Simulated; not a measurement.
# TiO2 (Anatase): elastic constants, part 1 of 2

This session takes TiO2 (Anatase) and sets out to relax to small forces and stress and get the elastic tensor.

Method: DFT PBEsol, scalar-relativistic, plane waves, PAW.

1 further run of the same task is left out (set aside as unsound or not needed).

**Measured values to compare with.**

**Q: What are the cell and the bond lengths?**

A: Anatase is tetragonal, space group I4₁/amd, with compiled cell edges a = 3.7842 Å and c = 9.5146 Å [6]. A compiled EXAFS result, taken at the Ti K edge, puts the six nearest oxygens at an average of 1.97 Å from titanium [7]; the shell in fact consists of four shorter and two slightly longer bonds. The handbook density of 3.84 g/cm³ [8] is a little over 1% below what this cell implies for stoichiometric TiO₂. The density therefore suits a rough check only.

**Q: Where does direct optical absorption set in?**

A: Ellipsometry at 20 K on an undoped single crystal shows a sharp peak at 3.79 eV for light polarized perpendicular to c, with an Urbach tail below it, and a broader feature at 4.61 eV [5]. For light polarized along c the peak is at 4.13 eV [5]. The 3.79 and 4.13 eV peaks stay in place in a crystal n-doped to 2 × 10¹⁹ cm⁻³ [5]. The source reports strongly bound excitons in anatase [5], so the 3.79 eV peak is not the direct quasiparticle gap, which lies higher by roughly 0.2 eV. The smallest gap is indirect and lies below the peak.

**Q: Where are the Raman lines?**

A: In a commercial powder with crystallites of about 200 nm, excited at 514.5 nm, the Eg modes are at 143.0 (at 298 K), 197.8 and 638.4 cm⁻¹, and the lower B1g mode is at 394.8 cm⁻¹, all at room temperature and within ±0.6 cm⁻¹ [2]. A single position, 516.1 cm⁻¹, is given for both A1g and the upper B1g mode [2], so it cannot test the splitting between them.

**Q: How do the infrared modes respond to strain?**

A: Single-crystal values quoted from earlier work put the two transverse Eu modes at 262.0 and 435 cm⁻¹, and the A2u mode at 367 cm⁻¹ [9]. Epitaxial films on (110) NdGaO₃, stretched in the plane and compressed along c, have lower Eu frequencies at room temperature. In a 20 nm film strained by 1.67% along a and 1.44% along b, the lower mode is at 242.7 or 244.6 cm⁻¹, depending on polarization, and the upper one at 425.8 or 424.9 cm⁻¹ [9]. In films of 80 and 100 nm, with strains of 0.8% or less, the lower mode lies between 252.8 and 257.3 cm⁻¹ [9]. The source regards the shifts in these two films as equal within error, and argues from the small Eu shifts that a dramatic softening of the A2u mode is unlikely [9].

**Q: What is its thermochemistry at room temperature?**

A: Compiled values give an enthalpy of formation from the elements of −224.6 kcal/mol at 298.15 K [1], a standard entropy of 49.9 J/(mol K) at 298 K [3] and a heat capacity Cp of 55.3 J/(mol K) at 298.15 K [4]. The enthalpy is too coarse a test for the energy difference between anatase and rutile, which is only a few kJ/mol.

Sources

[1] a printed reference work, on thermochemical properties of inorganic elements and compounds
[2] "Contactless Temperature Sensing at the Microscale Based on Titanium Dioxide Raman Thermometry" (2021, doi:10.3390/bios11040102)
[3] a printed reference work, on thermochemistry of titanium hydride, halides, oxides, carbide, nitride
[4] a printed reference work, on heat capacities of inorganic compounds
[5] "Strongly bound excitons in anatase TiO2 single crystals and nanoparticles" (2016, arXiv:1601.01244)
[6] a printed reference work, on octahedral connectivity and titanium dioxide polymorph structures
[7] a printed reference work, on structure of silica sonogels and aerogels
[8] a printed reference work, on physical properties and thermochemistry of common oxides
[9] "No clear evidence of ferroelectric order in tensile-strained anatase-TiO2 thin films grown on (110) NdGaO3 substrates" (2016, arXiv:1602.02571)

Compared below:

From a printed reference work, textbook, for a bulk crystal of TiO2: lattice constant a 3.7842 Å; lattice constant c 9.5146 Å.

The results are compared with them further down.

### 1 The structure to begin with

Symmetry: I4_1/amd, No. 141, tetragonal system. The conventional cell has a = 3.770 Å, b = 3.770 Å, c = 9.552 Å, α = 90.00°, β = 90.00°, γ = 90.00°. Ti (site symmetry -4m2) has 6 O at 1.93 to 1.98 Å as nearest neighbours. O (site symmetry 2mm) is surrounded by 3 Ti at 1.93 to 1.98 Å.

Coordinates:

```
Ti O
1.0
    -1.88489    1.88489    4.77587
     1.88489   -1.88489    4.77587
     1.88489    1.88489   -4.77587
Ti O
2 4
Cartesian
  0.0000 0.0000 0.0000
  0.0000 1.8849 2.3879
  0.0000 0.0000 1.9822
  0.0000 1.8849 4.3702
  0.0000 1.8849 0.4057
  0.0000 0.0000 7.5695
```

It is the result of an earlier relaxation at this level (volume 11.31 Å³/atom; gap on the mesh: 2.12 eV).

### 2 A stricter relaxation

The response runs start from a cell at rest, found with their own mesh and filling of the bands.

input.yaml

```yaml
crystal:
  lattice:
    - [-1.8848916289, 1.8848916289, 4.7758664468]
    - [1.8848916289, -1.8848916289, 4.7758664468]
    - [1.8848916289, 1.8848916289, -4.7758664468]
  atoms:
    - { symbol: Ti, position: [0.0, 0.0, 0.0] }
    - { symbol: Ti, position: [0.75, 0.25, 0.5] }
    - { symbol: O, position: [0.207527598, 0.207527598, 0.0] }
    - { symbol: O, position: [0.957527598, 0.457527598, 0.5] }
    - { symbol: O, position: [0.542472402, 0.042472402, 0.5] }
    - { symbol: O, position: [0.792472402, 0.792472402, 0.0] }
basis:
  ecutwfc: 420
kpoints:
  mp_grid: { grid: [10, 10, 10] }
hamiltonian:
  xc: pbesol
scf:
  occupations: { method: fixed }
output:
  forces: true
  stress: true
  eigenvalues: true
relax:
  adjacent_minimum: "off"
  f_tol: 0.001
  max_steps: 60
  cell: { stress_tol: 0.01 }
```

The run is started by

```console
$ dft run input.yaml --threads 2 --pin off --max-ram 5120MiB --backend cpu --events-out ev --progress --plain --runs-dir out
```

The log of the run:

```text
Warning: RAYON_NUM_THREADS=2 ignored (pool sized by the plan → 2); use --threads N
basis.fft_grid_basis auto: the FFT boxes are laid along the combinations [[1, 0, 1], [0, 1, 1], [0, 0, 1]] of the cell's own vectors, 3.770, 3.770 and 5.469 Å long. The dense box has 27×27×40 points. Along the cell's own vectors, as sized, it would have 40×40×40, 2.19 times as many. Of the 16 symmetry operations that the crystal satisfies within crystal.symmetry.tolerance (time reversal apart; of a slab, those that keep its plane) the dense box along the cell's own vectors carries 16, and the one as laid loses 14 of those. basis.fft_grid_basis: typed keeps the cell's own vectors: state it where this run's energies or levels are differenced outside the engine with another run's, or held beside a run that keeps those vectors.
Engine: dft, aarch64-unknown-linux-gnu
Pseudopotentials: kind: paw
Pseudopotential: Ti, paw, valence charge 12, recommended cutoff 420 eV (normal), Ti.paw
Pseudopotential: O, paw, valence charge 6, recommended cutoff 420 eV (normal), O.paw
Functional definition: PBEsol
  exchange = pbesol_x
  correlation = pbesol_c
Crystal: 6 atoms, lattice volume = 67.871 Å³
Basis set: ecut = 420 eV, 1315 PW (Γ), FFT grids on a1+a3, a2+a3, a3, exchange–correlation on 54×54×80 points (8 copies of the dense FFT grid, shifted against one another)
Bands: 30, of which v1, the nominal top of the filled ones, is band 24 counted from 1 (23 counted from 0)
Symmetry: 16 space group operations
Space group: I41/amd (ITA 141), of the structure as read, at distance tolerance 4.1e-5 Å
k-points: 102 of 1000
Non-local potential: Ti, projectors of the file, l = 0: 3, l = 1: 2, l = 2: 3, l = 3: 1
Non-local potential: O, projectors of the file, l = 0: 2, l = 1: 2, l = 2: 1
PAW form: soft (Blöchl's): semilocal exchange-correlation on the pseudo side does not see the compensation charge
PAW frozen core: Ti, regenerated for the run's functional, and the local potential with it (the file was generated under x = pbe(κ = 0.804, μ = 0.2195149727645171), c = pbe(β = 0.06672455060314922))
PAW frozen core: O, regenerated for the run's functional, and the local potential with it (the file was generated under x = pbe(κ = 0.804, μ = 0.2195149727645171), c = pbe(β = 0.06672455060314922))
PAW one-centre angular grid: Ti, 590 points (default); XC on 64 Gauss nodes
PAW one-centre angular grid: O, 110 points (default); XC on 64 Gauss nodes
Initial density: superposition of atomic densities (neutral atoms: chi_scale 0, normalization atom), corrected by the library's trained network
Initial wavefunctions: pseudopotential atomic-orbital guess
Functional: x = pbesol(κ = 0.804, μ = 0.12345679012345678), c = pbesol(β = 0.046)
SCF iter   1: F=—  HF=-7199.764429 eV  |F-HF|=—  |Δ(HF+E_count)|=         —  Δρ=1.61e-2  dr2=1.34e-1  ethr=1.77e-3  ⟨swp⟩=3.7  Hψ=11337  notcnv=0  defer=222
preconditioner: auto → none  [insulator: Δε(μ)=1.972 eV  Ē_g=9.595 eV  n_scr=14 (ndim 8)  ℏωp=25.5 eV  f_vac=0.102  ε∞_Penn≈8.1]
SCF iter   2: F=—  HF=-7199.768401 eV  |F-HF|=—  |Δ(HF+E_count)|=   3.97e-3  Δρ=1.65e-2  dr2=1.81e-1  ethr=2.79e-4  ⟨swp⟩=2.0  Hψ=5731  notcnv=0  defer=376
SCF iter   3: F=—  HF=-7199.733302 eV  |F-HF|=—  |Δ(HF+E_count)|=   3.51e-2  Δρ=2.34e-3  dr2=2.15e-3  ethr=2.79e-4  ⟨swp⟩=2.0  Hψ=4375  notcnv=0  defer=366
SCF iter   4: F=—  HF=-7199.733246 eV  |F-HF|=—  |Δ(HF+E_count)|=   5.60e-5  Δρ=7.02e-4  dr2=1.00e-4  ethr=4.49e-6  ⟨swp⟩=2.0  Hψ=4840  notcnv=0  defer=408
SCF iter   5: F=—  HF=-7199.733350 eV  |F-HF|=—  |Δ(HF+E_count)|=   1.03e-4  Δρ=1.28e-4  dr2=1.10e-5  ethr=2.09e-7  ⟨swp⟩=2.2  Hψ=4494  notcnv=0  defer=185
SCF iter   6: F=—  HF=-7199.733274 eV  |F-HF|=—  |Δ(HF+E_count)|=   7.61e-5  Δρ=1.51e-5  dr2=5.07e-8  ethr=2.08e-10  ⟨swp⟩=9.4  Hψ=16681  notcnv=0
SCF iter   7: F=-7199.733274 eV  HF=-7199.733274 eV  |F-HF|=3.27e-11  |Δ(HF+E_count)|=   5.18e-8  Δρ=2.16e-6  dr2=1.70e-9  ethr=1.06e-10  ⟨swp⟩=2.1  Hψ=10499  notcnv=0
SCF 1 converged in 7 iterations: F = -7199.733274 eV  dr2 = 1.70e-9
relax step   1: F+E_penalty+E_count = -7199.73327373 eV  Δ(F+E_penalty+E_count) = +0.000e0 eV  max|allowed force component| = 1.063e-4 eV/Å  Δτ_max = 0.0000 Å  P = -0.000 GPa  Ω = 67.871 Å³  (7 SCF iters, dr2 threshold 1.00e-7 eV, accepted)
Initial density: handed on by an earlier stage of this run
Initial wavefunctions: pseudopotential atomic-orbital guess (no wavefunctions were taken with the density)
iter 1 solved again at ethr=4.55e-9 eV; its pass at ethr=3.10e-3 eV (dr2=2.18e-6 eV) is discarded
SCF iter   1: F=—  HF=-7199.733347 eV  |F-HF|=—  |Δ(HF+E_count)|=         —  Δρ=3.11e-6  dr2=4.66e-9  ethr=4.55e-9  ⟨swp⟩=3.9  Hψ=20577  notcnv=0  defer=407
preconditioner: auto → none  [insulator: Δε(μ)=2.122 eV  Ē_g=9.674 eV  n_scr=14 (ndim 8)  ℏωp=25.5 eV  f_vac=0.097  ε∞_Penn≈7.9]
SCF iter   2: F=—  HF=-7199.733274 eV  |F-HF|=—  |Δ(HF+E_count)|=   7.31e-5  Δρ=4.40e-6  dr2=1.39e-8  ethr=9.71e-12  ⟨swp⟩=3.0  Hψ=5996  notcnv=0  defer=407
SCF iter   3: F=—  HF=-7199.733274 eV  |F-HF|=—  |Δ(HF+E_count)|=   2.41e-9  Δρ=1.10e-6  dr2=2.36e-10  ethr=9.71e-12  ⟨swp⟩=2.0  Hψ=4519  notcnv=0  defer=407
SCF iter   4: F=—  HF=-7199.733274 eV  |F-HF|=—  |Δ(HF+E_count)|=  2.46e-10  Δρ=4.04e-7  dr2=2.84e-11  ethr=1.00e-12  ⟨swp⟩=2.1  Hψ=3415  notcnv=0  defer=407
SCF iter   5: F=-7199.733274 eV  HF=-7199.733274 eV  |F-HF|=9.09e-13  |Δ(HF+E_count)|=  5.37e-11  Δρ=4.18e-8  dr2=6.88e-13  ethr=1.00e-12  ⟨swp⟩=10.1  Hψ=16355  notcnv=0
SCF 2 converged in 5 iterations: F = -7199.733274 eV  dr2 = 6.88e-13
relax step   2: F+E_penalty+E_count = -7199.73327373 eV  Δ(F+E_penalty+E_count) = -7.112e-10 eV  max|allowed force component| = 9.479e-5 eV/Å  Δτ_max = 0.0000 Å  P = -0.000 GPa  Ω = 67.871 Å³  stress off target by 6.29e-3 GPa  SCF on the basis re-selected at this cell (its energy is not comparable with the rows above)  (5 SCF iters)
basis re-selected at this cell: Δ(F+E_penalty+E_count) = -7.112e-10 eV, ΔP = +0.000 GPa vs the last step (what re-selecting the basis moved, of the pressure what is left beyond the Pulay correction that the steps carried, after the strain that the cell walked since its last selection, with what the two solves' SCF thresholds leave and, on support functions, any second-order correction that the steps lacked; it is no measure of the basis error at this ecutwfc). This SCF's stress stands 6.29e-3 GPa from its target on what of the cell is left free (relax.cell.stress_tol is 1.00e-2 GPa) and its largest allowed force component is 9.48e-5 eV/Å (relax.f_tol is 1.00e-3 eV/Å): within both
SCF converged after 5 iterations
Free energy (F): -7199.733274 eV
Harris-Foulkes:  -7199.733274 eV  (|F-HF|=9.09e-13)
Internal energy: -7199.733274 eV  (E = F + TS)
E sigma→0 (E₀):  -7199.733274 eV
Fermi energy:    7.247953 eV
--- Per-component energies (eV) ---
  E_band       = -455.546341
  E_kinetic    = 1245.130839
  E_local      = -3561.257618  (includes V_loc(G=0)·N_el)
  E_nonlocal   = 200.327542
  E_hartree    = 1377.666736
  E_xc         = -486.981658
  E_vxc        = -619.857520  (∫ρ·V_xc dr)
  E_paw        = -2649.020423  (= ΣΔE_a)
  E_vpaw       = -475.232940  (= ΣTr[D̂ρ^β])
  E_aug_tail   = 0.009926  (compensation charges beyond the density's cutoff)
  E_ewald      = -3326.028537
  E_core_change = 0.419920  (= ΣΔE_core)
  E_smearing   = -0.000000  (= −TS)
  E_closure    = 0.000000  (closes the sum)
  Σ components = -7199.733274   (vs F -7199.733274, Δ=0.00e0)
--- Forces (eV/Å), atoms counted from 1 ---
  atom   1  Ti     0.00000000     0.00000000     0.00000000
  atom   2  Ti     0.00000000     0.00000000     0.00000000
  atom   3  O      0.00000000    -0.00000000    -0.00009479
  atom   4  O      0.00000000    -0.00000000    -0.00009479
  atom   5  O      0.00000000    -0.00000000     0.00009479
  atom   6  O      0.00000000     0.00000000     0.00009479
  max |Σ_I F_I| component: 6.23e-18 eV/Å
--- Stress (GPa, compression-positive) ---
       -0.003179       0.000000      -0.000000
        0.000000      -0.003179      -0.000000
        0.000000      -0.000000       0.006289
  P = ⅓ Tr σ = -0.0000 GPa (-0.000 kbar)
--- Band table (eV; the first three rows and the last of 102) ---
  k-point 0: bands = ["-48.7836", "-48.7205", "-25.3908", "-25.1439", "-25.1439", "-25.0701", "-25.0701", "-24.9766", "-10.3477", "-9.2971", "-9.1544", "-8.8045", "3.2531", "3.3876", "3.3876", "3.7622", "5.1547", "5.1547", "5.2311", "6.4786", "6.4881", "6.4881", "6.7876", "6.7876", "9.3698", "10.1213", "11.3214", "11.3214", "11.3410", "11.3410"]
  k-point 1: bands = ["-48.7816", "-48.7216", "-25.3897", "-25.1630", "-25.1504", "-25.0810", "-25.0702", "-24.9732", "-10.2480", "-9.2353", "-9.1116", "-8.7746", "3.1762", "3.2325", "3.2724", "3.7710", "4.9533", "5.2548", "5.3435", "6.2523", "6.2780", "6.2959", "6.5101", "6.9189", "9.8119", "10.1848", "10.8963", "11.1297", "11.1638", "11.2978"]
  k-point 2: bands = ["-48.7760", "-48.7250", "-25.3867", "-25.2091", "-25.1671", "-25.1096", "-25.0681", "-24.9706", "-9.9727", "-9.0788", "-8.9945", "-8.6976", "2.7837", "3.0174", "3.1644", "3.8585", "4.5381", "5.0785", "5.2473", "5.5421", "5.6711", "6.0991", "6.6527", "7.0206", "10.2254", "10.4537", "10.6148", "10.9360", "11.0084", "11.4513"]
  k-point 101: bands = ["-48.7521", "-48.7521", "-25.1875", "-25.1875", "-25.1684", "-25.1684", "-25.0452", "-25.0452", "-9.7472", "-9.7472", "-9.0802", "-9.0802", "3.4746", "3.4746", "3.5125", "3.5125", "5.1701", "5.1701", "5.8911", "5.8911", "5.9932", "5.9932", "7.1495", "7.1495", "9.7319", "9.7319", "11.0795", "11.0795", "11.5939", "11.5939"]
--- Relaxed structure (1 steps of the walk, 1 accepted, 1 SCFs on fresh bases) ---
  F+E_penalty+E_count = -7199.73327373 eV   max|allowed force component| = 9.479e-5 eV/Å   (the final SCF, on the basis selected at the relaxed cell)
  cell:  # Å, volume = 67.8711 Å³
    - [-1.8848916289, 1.8848916289, 4.7758664468]
    - [1.8848916289, -1.8848916289, 4.7758664468]
    - [1.8848916289, 1.8848916289, -4.7758664468]
  atoms:
    - { symbol: Ti, position: [0.0, 0.0, 0.0] }
    - { symbol: Ti, position: [0.7499999999999999, 0.25, 0.49999999999999994] }
    - { symbol: O, position: [0.20752759799999998, 0.20752759799999998, 0.0] }
    - { symbol: O, position: [0.957527598, 0.457527598, 0.49999999999999994] }
    - { symbol: O, position: [0.542472402, 0.042472401999999944, 0.49999999999999994] }
    - { symbol: O, position: [0.7924724019999999, 0.7924724019999999, 0.0] }
```

Wall time 9.9 s (2 threads of Arm Neoverse V2, shared host); peak memory 0.45 GiB.

Relaxation path:

| step | energy from step 1 (eV/cell) | largest force component (eV/Å) | pressure (GPa) | volume (Å³) |
| --- | --- | --- | --- | --- |
| 1 | 0.0000 | 0.0001 | 0.00 | 67.87 |
| 2 | 0.0000 | 0.0001 | 0.00 | 67.87 |

Step 1 is the start. Step 2 repeats the geometry before it on a plane-wave basis chosen anew for that cell, so its energy need not be comparable with the rows above.

Lengths and angles in the start's conventional setting:

|  | before | after | change |
| --- | --- | --- | --- |
| a (Å) | 3.770 | 3.770 | 0.0 % |
| b (Å) | 3.770 | 3.770 | 0.0 % |
| c (Å) | 9.552 | 9.552 | 0.0 % |
| volume (Å³/atom) | 11.31 | 11.31 | 0.0 % |
| shortest distance (Å) | 1.928 | 1.928 | 0.0 % |
| space group (0.01 Å) | I4_1/amd | I4_1/amd | same |

Forces and stress were held to the start's 16 operations: a distortion of lower symmetry was not tested.

(Continued in part 2 of 2.)
